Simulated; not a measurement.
Crystal: HfPbO3.

```xyz
5
Lattice="4.1555 0.0000 0.0000 0.0000 4.1555 0.0000 0.0000 0.0000 4.1555" Properties=species:S:1:pos:R:3 pbc="T T T"
Pb    0.0000    0.0000    0.0000
Hf    2.0777    2.0777    2.0777
O     2.0777    2.0777    0.0000
O     2.0777    0.0000    2.0777
O     0.0000    2.0777    2.0777
```

The cell comes from a database or a generator and needn't be the stable form of this composition.

Base run:

```yaml
Program: an electronic-structure code
Functional: LDA
Potentials_or_basis: all-electron LAPW, scalar-relativistic
Cutoff: 397 eV
Density_cutoff: 1587 eV
Basis_error_allowed: 0.002 eV/atom
k_mesh: 7 × 7 × 7
Occupations: fermi-dirac, width 0.05 eV
Spin: no spin polarisation
```

Its results: band gap on the k mesh 2.59 eV, indirect (least direct gap 2.72 eV); pressure -8.7 GPa.

Question: After a change of settings the same cell gave: band gap on the k mesh 3.17 eV, indirect (least direct gap 3.25 eV); pressure -2.9 GPa. Which change was it?
A. functional from LDA to PBEsol
B. functional from LDA to r2SCAN
C. functional from LDA to PBEsol; basis error allowed from 0.002 eV/atom to 0.001 eV/atom

Answer: B.

r2SCAN gives the wider gap, since meta-GGAs in the generalised Kohn-Sham scheme recover part of the derivative discontinuity.

Caveats: spin-orbit coupling is left out, which as a rule narrows the gap of such compounds by several tenths of an eV; the mesh misses the band edges, which the band path finds closer together.

Not every run made on this cell is shown here.

Wall time of the runs with 5 atoms in the input: PBEsol single point, 15 s; LDA band structure, 22 s; PBEsol band structure, 24 s; r2SCAN band structure, 25 s. They ran on 4 threads of Arm Neoverse V2. Launch command: `dft run input.yaml --threads 4 --pin off --max-ram 12288MiB --backend cpu --events-out ev --progress --plain --runs-dir out`. The times give a sense of scale, and aren't a controlled comparison. The hosts were shared with other jobs. The program was a development build.
